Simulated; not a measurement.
NaYF4 — Na-23 nuclear quadrupole resonance

Cell: a Materials Project structure (computed, not necessarily an observed phase).

Space group P-6 (No. 174); a = 5.9646, c = 6.9758 Å, γ = 120.00°.

```
site  Wyckoff  site symmetry       x       y       z
 Na1       2g            3..  0.0000  0.0000  0.7850
 Na3       1c           -6..  0.3333  0.6667  0.0000
  Y4       2i            3..  0.6667  0.3333  0.2461
  Y6       1d           -6..  0.3333  0.6667  0.5000
  F7       3k            m..  0.9112  0.3017  0.5000
  F8       3j            m..  0.8942  0.2754  0.0000
 F11       6l              1  0.0753  0.6766  0.2627
```

One atom of each set is listed.

Level of theory: DFT, r2SCAN, plane waves and PAW, scalar-relativistic, 500 eV cutoff, Γ-centred 4×4×3 k-points, Fermi–Dirac smearing 0.02 eV.

Na-23: I = 3/2, Q = 104.0 mb (year-2017 value). Static lattice, zero field.

Q: At which frequencies do the Na-23 NQR lines lie?

A: For I = 3/2 there is one line, ν = (|C_Q|/2)(1 + η²/3)^½.

```csv
site,atoms,V_zz (10²¹ V/m²),C_Q (MHz),η,line frequencies (MHz)
Na1,2,1.69,4.25,0.00,2.13
Na3,1,-0.36,-0.899,0.00,0.449
```

An axis of threefold or higher order runs through Na1 and Na3, so V_zz lies along it and η is zero.

Timing: the run behind this (18 atoms in its input) needed 40 s (wall time) on one thread of Intel Xeon Platinum 8488C (Sapphire Rapids). Command: `dft run input.yaml --threads 1 --pin off --max-ram 2560MiB --backend cpu --events-out ev --progress --plain --runs-dir out`. The host was shared, so the time is rough. The program was a development build.
